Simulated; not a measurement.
# Al₂O₃: a line through an energy map

Aim: follow the energy of Al₂O₃ (R3m, No. 160; 5 atoms in the cell) along one coordinate, lattice constant a (and b), with the other held at lattice constant c = 17.32 Å.

Program: an electronic-structure code. Level of theory: DFT PBEsol, scalar-relativistic, plane waves, PAW. These are calculated values, not measurements.

16 further runs of the same task are left out: 16 set aside as unsound or not needed.

### 1 Starting point

The structure is trigonal, space group R3m (No. 160). The conventional cell has a = 3.016 Å, b = 3.016 Å, c = 17.324 Å, α = 90.00°, β = 90.00°, γ = 120.00°. Around Al (site symmetry 3m) lie 6 O at 1.97 to 1.99 Å. Al (site symmetry 3m) is surrounded by 5 O at 1.74 to 1.96 Å. O (site symmetry 3m) is surrounded by 3 Al at 1.74 Å. Around O (site symmetry 3m) lie 4 Al at 1.93 to 1.99 Å. O (site symmetry 3m) has 4 Al at 1.96 to 1.97 Å as nearest neighbours.

As a file:

```
CELL_PARAMETERS angstrom
1.50789 0.87058 5.77454
-1.50789 0.87058 5.77454
0.00000 -1.74116 5.77454
ATOMIC_POSITIONS crystal
Al 0.80707 0.80707 0.80707
Al 0.30672 0.30672 0.30672
O 0.97179 0.97179 0.97179
O 0.41788 0.41788 0.41788
O 0.19354 0.19354 0.19354
```

It goes back to an entry of the Materials Project, which need not be the stable form.

It is the result of an earlier relaxation at this level (volume 9.10 Å³/atom; gap on the mesh: 4.07 eV).

### 2 Plan of the line

The energy is mapped over the lattice constants a and c of the conventional cell.

- lattice constant a (and b): 7 values from 2.805 to 3.227 Å
- lattice constant c: 7 values from 15.94 to 18.71 Å

Nothing else is relaxed (fractional coordinates fixed). Energies count from the relaxed crystal. Points are written as (first, second).

### 3 Grid point (2.805 Å, 17.32 Å)

input.yaml reads:

```yaml
crystal:
  lattice:
    - [1.40235, 0.80964715, 5.7745439075]
    - [-1.40235, 0.80964715, 5.7745439075]
    - [0.0, -1.6192943, 5.7745439075]
  atoms:
    - { symbol: Al, position: [0.8070651802, 0.8070651802, 0.8070651802] }
    - { symbol: Al, position: [0.3067248796, 0.3067248796, 0.3067248796] }
    - { symbol: O, position: [0.9717880947, 0.9717880947, 0.9717880947] }
    - { symbol: O, position: [0.4178820208, 0.4178820208, 0.4178820208] }
    - { symbol: O, position: [0.1935388047, 0.1935388047, 0.1935388047] }
basis:
  ecutwfc: 520.0
kpoints:
  mp_grid: { grid: [9, 9, 9] }
hamiltonian:
  xc: pbesol
scf:
  occupations: { method: gaussian, width: 0.05 }
output:
  forces: true
  stress: true
  eigenvalues: true
```

The run is started by

```console
$ dft run input.yaml --threads 1 --pin off --max-ram 2048MiB --backend cpu --events-out ev --progress --plain --runs-dir out
```

The session goes on with these runs: the other points of the line.

Q: Predict the outcome of this session. Wanted: for each run, lattice constant a; energy; slope; pressure; largest force on an atom.

The runs gave:

```
lattice constant a (and b) (Å)  step  energy (meV/atom)  slope (meV/atom per Å)  pressure (GPa)  band gap on the k-mesh (eV)  largest force on an atom (eV/Å)
                         2.805     3                210                   −2205              48                         5.67                             0.98
                         2.875     –                 87                   −1325              28                         5.11                             0.58
                         2.945     4                 20                    −598              12                         4.57                             0.25
                         3.016     –                  0                       0               0                         4.07                             0.00
                         3.086     5                 18                     488             −10                         3.60                             0.19
                         3.156     6                 67                     885             −18                         3.16                             0.32
                         3.227     7                141                    1204             −24                         2.74                             0.41
```

Energies count from the relaxed crystal. Rows without a step come from runs not printed here or follow by symmetry. Slopes come from the forces (and the stress, where the cell changes), not from differences of energies.

What this shows: The lowest point of the line is at 3.016 Å, 0 meV/atom from the zero. Energies and slopes round the minimum, fitted together, put the minimum at 3.0158 Å, with a curvature of about 7700 meV/atom per Å². The well is lopsided: two grid steps out, the energy rises by 87 meV/atom towards smaller values and 67 meV/atom towards larger ones. The highest point computed, at 2.805 Å, lies 210 meV/atom above the lowest. This is one cut through a surface in two coordinates; it holds the lowest point sampled, which need not be a minimum.

The gaps are Kohn-Sham values of a semilocal functional, not quasiparticle or optical gaps. Such gaps usually fall short of the measured ones.

Cost: 7 timed runs behind this (inputs of 5 atoms) took 4.3 s to 4.3 min of wall time each (median 5 s), on one thread of Intel Xeon 6975P-C (Granite Rapids). Of these: PBEsol single point (5 runs), 4.3 to 6.3 s each; PBEsol cell relaxation, 31 s. The times give a sense of scale, and aren't a controlled comparison. The hosts were shared, and the program was a development build.
